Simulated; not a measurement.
**P: the effect of functional**

P:

```
P
1.0
     1.64774   -5.46504    0.00000
     1.64774    5.46504    0.00000
     0.00000    0.00000    4.54364
P
4
Direct
  0.90414 0.09586 0.58882
  0.09586 0.90414 0.41118
  0.59586 0.40414 0.08882
  0.40414 0.59586 0.91118
```

Alike in all runs:

```yaml
Program: an electronic-structure code
Task: band structure
Potentials_or_basis: all-electron LAPW, scalar-relativistic
Basis_error_allowed: 0.002 eV/atom
k_mesh: 8 × 8 × 6
Occupations: fermi-dirac, width 0.05 eV
Spin: no spin polarisation
```

Problem. One run gave: gap on the mesh 0.10 eV; pressure 2.0 GPa; largest force 0.33 eV/Å. Which functional did it use?
A. PBE
B. r2SCAN
C. PBEsol
D. LDA

Solution. A.

```csv
functional,cutoff,gap on the mesh (eV),pressure (GPa),largest force (eV/Å)
PBEsol,222 eV (chosen from the basis error),0.01,-0.6,0.29
LDA,223 eV (chosen from the basis error),0.02,-2.0,0.20
r2SCAN,221 eV (chosen from the basis error),0.24,0.7,0.09
PBE,221 eV (chosen from the basis error),0.10,2.0,0.33
```

Wall time of the runs with 4 atoms in the input: PBE band structure, 21 s; r2SCAN band structure, 22 s; LDA band structure, 22 s; PBEsol band structure, 24 s. They ran on 2 threads of Arm Neoverse V2. This isn't a like-for-like benchmark. The hosts were shared, and the program was a development build.
